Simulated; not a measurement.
KBr:

```
CELL_PARAMETERS angstrom
0.00000 3.30000 3.30000
3.30000 0.00000 3.30000
3.30000 3.30000 0.00000
ATOMIC_POSITIONS crystal
Br 0.50000 0.50000 0.50000
K 0.00000 0.00000 0.00000
```

Base run:

- Program: an electronic-structure code
- Functional: PBE
- Potentials or basis: all-electron LAPW, scalar-relativistic
- Cutoff: 128 eV (chosen from the basis error)
- Basis error allowed: 0.001 eV/atom
- k mesh: 7 × 7 × 7
- Occupations: fermi-dirac, width 0.05 eV
- Spin: no spin polarisation

Its results: band gap on the k mesh 4.44 eV, direct; pressure 0.7 GPa.

The run is repeated on the same cell with these changes: functional from PBE to r2SCAN. What comes out?

Band gap on the k mesh 5.08 eV, direct; pressure 0.1 GPa.

r2SCAN gives the wider gap, since meta-GGAs in the generalised Kohn-Sham scheme recover part of the derivative discontinuity.

Wall-clock times with 2 atoms in the input: r2SCAN band structure, 6.2 s on one thread of Arm Neoverse V2; PBE band structure, 7.9 s on one thread of Arm Neoverse V1. This isn't a like-for-like benchmark. The hosts were shared with other jobs. The program was a development build.
